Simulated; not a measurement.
## S-33 NMR of the central transition in Al2ZnS4

Cell: a Materials Project structure (computed, not necessarily an observed phase), atoms as given.

Space group Fd-3m:1 (No. 227); a = 10.0086 Å.

| site | Wyckoff | site symmetry | x | y | z |
| --- | --- | --- | --- | --- | --- |
| Al | 16c | .-3m | 0.3750 | 0.3750 | 0.1250 |
| Zn | 8b | -43m | 0.2500 | 0.2500 | 0.7500 |
| S | 32e | .3m | 0.3844 | 0.6156 | 0.1156 |

One atom of each set is listed; the run and its k-mesh use a cell of 14 atoms with edges of 7.08, 7.08, 7.08 Å.

Level of theory: DFT, r2SCAN, plane waves and PAW, scalar-relativistic, 500 eV cutoff, Γ-centred 5×5×5 k-points, Fermi–Dirac smearing 0.02 eV.

S-33 has I = 3/2 and Q = -69.40 mb (Pyykkö 2018); at 28.2 T its Larmor frequency is ν₀ = 92.3 MHz. Only the quadrupole interaction is simulated: positions count from each site's isotropic chemical shift, and J coupling is left out, as are shift anisotropy and dipolar coupling, which fast spinning averages.

Task: What does the S-33 spectrum (fast magic-angle spinning) show for each site?

Result: 

```tsv
site	first shell	C_Q (MHz)	η	P_Q (MHz)	δ_QIS (ppm)	breadth (kHz)
S	1 Zn at 2.33 Å, 3 Al at 2.41 Å	-4.80	0.00	4.80	-67.8	13.4
```

δ_QIS = −(ν_Q²/30ν₀²)[I(I+1) − 3/4](1 + η²/3) × 10⁶ ppm with ν_Q = 3|C_Q|/[2I(2I−1)]; it falls as 1/B₀² in ppm, and the breadth as 1/B₀ in kHz.

An axis of threefold or higher order runs through S, so V_zz lies along it and η is zero.

Time and hardware: the run behind this (14 atoms in its input) took 12 s on one thread of AMD EPYC 9R45 (Zen 5). Launch command: `dft run input.yaml --threads 1 --pin off --max-ram 2560MiB --backend cpu --events-out ev --progress --plain --runs-dir out`. The host was shared, and the program was a development build.
